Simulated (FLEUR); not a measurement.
Crystal: SnS.

```
CELL_PARAMETERS angstrom
0.00000 2.90000 2.90000
2.90000 0.00000 2.90000
2.90000 2.90000 0.00000
ATOMIC_POSITIONS crystal
Sn 0.50000 0.50000 0.50000
S 0.00000 0.00000 0.00000
```

Measurements of this composition are mostly on another form, of space group No. 62.

```yaml
Program: FLEUR MaX-R8.1 (later development tree)
Task: single point
Functional: PBE
Potentials_or_basis: all-electron
Basis: FLAPW
Kmax: 4.38 1/bohr
k_mesh: 8 × 8 × 8
Occupations: fermi-dirac, width 0.05 eV
Spin: no spin polarisation
Gmax: 13.6 1/bohr
Muffin-tin_radii: Sn 2.66, S 2.24 bohr
lmax: Sn 11, S 9
Local_orbitals_a_species: Sn 5, S 4
Max_iterations: 60
Mixing_factor: 0.05
Mixer: Anderson
Mixer_history: 15
Density_convergence: 1e-05 me/bohr^3
```

On this cell: largest force zero by symmetry; band gap on the k mesh 0.64 eV, direct.

The same run follows on a disturbed copy (atoms moved at random, drawn with an rms of 0.05 Å):

```
Sn S
1.0
     0.00000    2.90000    2.90000
     2.90000    0.00000    2.90000
     2.90000    2.90000    0.00000
Sn S
1 1
Direct
  0.50717 0.50291 0.49969
  0.99627 0.01187 0.99932
```

Q: What does the disturbed cell give?

A: The energy moves by +0.0 meV/atom; largest force 0.003 eV/Å; band gap on the k mesh 0.63 eV, direct.

Forces on the atoms (eV/Å):
```
Sn   0.002 -0.003  0.000
S   -0.002  0.003  0.000
```

Caveats: spin-orbit coupling is left out, which moves the levels of the heavy elements.

A k mesh can miss the band edges.

Timing: of two timed runs behind this (PBE single point; inputs of 2 atoms), the shorter needed 69 s of wall time and the longer 29 min, on one thread of Arm Neoverse V1. Launch command: `inpgen -f crystal.txt -profile fastHighL; fleur_MPI`. The hosts were shared with other jobs, which can slow a run.
